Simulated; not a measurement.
## Barrier of one jump, B in AlAs

Method: DFT PBEsol, scalar-relativistic, plane waves, PAW. Settings: 420 eV cutoff, 2×2×2 k-mesh, Gaussian smearing of 0.02 eV, no spin polarisation.

Host crystal, relaxed:

```
CELL_PARAMETERS angstrom
0.00000 2.83790 2.83790
2.83790 0.00000 2.83790
2.83790 2.83790 0.00000
ATOMIC_POSITIONS crystal
Al 0.00000 0.00000 0.00000
As 0.75000 0.75000 0.75000
```

In a supercell of 16 host sites, B trades places with a neighbouring Al vacancy, moving 4.01 Å between the relaxed ends. Climbing-image nudged elastic band at fixed cell with images 0 (start) to 6 (end), the path measured over all atoms, converged to 0.05 eV/Å; the order of the saddle wasn't checked, and the small cell leaves errors of about a tenth of an eV.

Supercell rows in host cell vectors: 0 -2 2; 0 0 2; -2 0 2. B was set at (0.000, 0.000, 0.000) of the host cell.

At the relaxed start B has 2 As at 2.16 Å, 2 As at 2.20 Å.

A cell with an odd number of electrons and no spin polarisation is a metal by construction and may be lower with spin.

Question: How high is the barrier, and where does the atom pass?

Answer: 2.54 eV at image 3, where B has 1 As at 2.18 Å, 2 As at 2.63 Å, 2 As at 2.73 Å.

Cost: 1 run of about 31 core-minutes, on Intel Xeon Processor @ 2.50GHz (Skylake/Cascade Lake) (shared hosts).